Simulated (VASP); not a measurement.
# CdSe: convergence, band structure

CdSe, F-43m (no. 216), 2 atoms in the cell. R2SCAN, spin-orbit coupling; PAW potentials Cd, Se (PBE set). VASP 6.6.1.

Wanted: band energies at the path's corners within 0.1 eV; smallest gap over path and mesh within 0.05 eV.

Route: KPOINTS_OPT.

Band energies at the path's corners: the four highest filled and four next bands alone, counted from the valence top.

POSCAR:
```
CdSe
1.0
    0.0000000000      3.0702711986      3.0702711986
    3.0702711986      0.0000000000      3.0702711986
    3.0702711986      3.0702711986      0.0000000000
Cd Se
1 1
Direct
    0.0000000000      0.0000000000      0.0000000000
    0.2500000000      0.2500000000      0.2500000000
```

The series start from Plane-wave cutoff (eV): 320; k-point mesh: 5 × 5 × 5; Electronic threshold (eV): 1e-6; Precision mode (PREC): Accurate; Bands in all (NBANDS): 42; Aspherical gradient terms in the spheres (LASPH): yes. Each series keeps the choices made before it, and each single choice may use up half of a tolerance.

## Plane-wave cutoff (eV)

| Plane-wave cutoff (eV) | Band energies at the path's corners, largest deviation (eV) | Smallest gap over path and mesh (eV) |
|---|---|---|
| 220 | 0.01 | 0.889 |
| 280 | 0.01 | 0.894 |
| 320 | 0.01 | 0.894 |
| 360 | 0.00 | 0.897 |
| 440 | 0.00 | 0.900 |
| 550 (reference) | 0.00 | 0.901 |

## k-point mesh

| k-point mesh | Band energies at the path's corners, largest deviation (eV) | Smallest gap over path and mesh (eV) |
|---|---|---|
| 2 × 2 × 2 | 0.25 | 0.719 |
| 3 × 3 × 3 | 0.07 | 0.848 |
| 4 × 4 × 4 | 0.02 | 0.880 |
| 5 × 5 × 5 | 0.01 | 0.889 |
| 6 × 6 × 6 | 0.00 | 0.891 |
| 8 × 8 × 8 (reference) | 0.00 | 0.893 |

## Question

The rows run from the loosest to the tightest. For each series: choose the loosest value from which every tighter one stays within half of the tolerance.

## Answer

- Plane-wave cutoff (eV): 220
- k-point mesh: 4 × 4 × 4

Also changed on the way: k points a path segment: from 12 to 5.

A joint check of all choices isn't shown.

## The input

INCAR:
```
SYSTEM = CdSe
  METAGGA = R2SCAN
  LSORBIT = .TRUE.
  MAGMOM = 0 0 0 0 0 0
  LORBIT = 11
  ISMEAR = 0
  SIGMA = 0.03
  LWAVE = .FALSE.
  LCHARG = .FALSE.
  NBANDS = 42
  PREC = Accurate
  LASPH = .TRUE.
  LREAL = .FALSE.
  ALGO = Normal
  EDIFF = 1E-6
  NELM = 200
  GGA_COMPAT = .FALSE.
  ENCUT = 220
  EFERMI = MIDGAP
  LMIXTAU = .TRUE.
  KPAR = 2
```

KPOINTS:
```
Automatic mesh
0
Gamma
  4 4 4
  0 0 0
```

KPOINTS_OPT:
```
path GXWKGLUWLK,UX
5
line-mode
reciprocal
 0.0000000000  0.0000000000  0.0000000000  G
 0.5000000000  0.0000000000  0.5000000000  X

 0.5000000000  0.0000000000  0.5000000000  X
 0.5000000000  0.2500000000  0.7500000000  W

 0.5000000000  0.2500000000  0.7500000000  W
 0.3750000000  0.3750000000  0.7500000000  K

 0.3750000000  0.3750000000  0.7500000000  K
 0.0000000000  0.0000000000  0.0000000000  G

 0.0000000000  0.0000000000  0.0000000000  G
 0.5000000000  0.5000000000  0.5000000000  L

 0.5000000000  0.5000000000  0.5000000000  L
 0.6250000000  0.2500000000  0.6250000000  U

 0.6250000000  0.2500000000  0.6250000000  U
 0.5000000000  0.2500000000  0.7500000000  W

 0.5000000000  0.2500000000  0.7500000000  W
 0.5000000000  0.5000000000  0.5000000000  L

 0.5000000000  0.5000000000  0.5000000000  L
 0.3750000000  0.3750000000  0.7500000000  K

 0.6250000000  0.2500000000  0.6250000000  U
 0.5000000000  0.0000000000  0.5000000000  X
```

Commands:
```
cat potpaw_PBE.64/Cd/POTCAR potpaw_PBE.64/Se/POTCAR > POTCAR
mpirun -np 2 vasp_ncl > vasp.out
```

Limits: r2SCAN gaps are mostly well below measured ones; 5 points a segment give these numbers, but are too few to draw the bands.

The chosen input took VASP 6.6.1 174 s on 2 cores (AMD EPYC 7R13 (Zen 3)), a shared host.
